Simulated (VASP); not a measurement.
The system is CsLiMoO4.

```xyz
7
Lattice="0.0000 4.2015 4.2015 4.2015 0.0000 4.2015 4.2015 4.2015 0.0000" Properties=species:S:1:pos:R:3 pbc="T T T"
Cs    6.3022    6.3022    6.3022
Li    4.2015    4.2015    4.2015
Mo    2.1007    2.1007    2.1007
O     3.1201    5.2829    5.2829
O     5.2829    5.2829    3.1201
O     5.2829    3.1201    5.2829
O     3.1201    3.1201    3.1201
```

The cell comes from a database or a generator and needn't be the stable form of this composition.

Base run:

- Program: VASP 6.6.1
- Functional: PBEsol
- Potentials or basis: VASP PAW PBE potentials, release 64 (Cs_sv, Li_sv, Mo_sv, O)
- Cutoff: 520 eV
- k mesh: 6 × 6 × 6
- Occupations: gaussian, width 0.03 eV
- Spin: no spin polarisation

Its results: band gap on the k mesh 4.45 eV, indirect (least direct gap 4.63 eV); largest force 0.003 eV/Å.

**Question.** The run is repeated on the same cell with these changes: functional from PBEsol to r2SCAN. What comes out?

**Answer.** Band gap on the k mesh 4.88 eV, indirect (least direct gap 5.03 eV); largest force 0.057 eV/Å.

r2SCAN gives the wider gap, since meta-GGAs in the generalised Kohn-Sham scheme recover part of the derivative discontinuity.

Caveats: the PAW data sets were made with another functional, which shifts forces and pressure a little; spin-orbit coupling is left out, which moves the levels of the heavy elements.

Wall-clock times with 7 atoms in the input: PBEsol band structure, 5.7 min; r2SCAN band structure, 17 min. They ran on 2 MPI ranks of Intel Xeon Platinum 8488C (Sapphire Rapids). Launch command: `mpirun -np 2 vasp_std > vasp.out`. Each time covers all that its run computed. The hosts were shared with other jobs, which can slow a run.
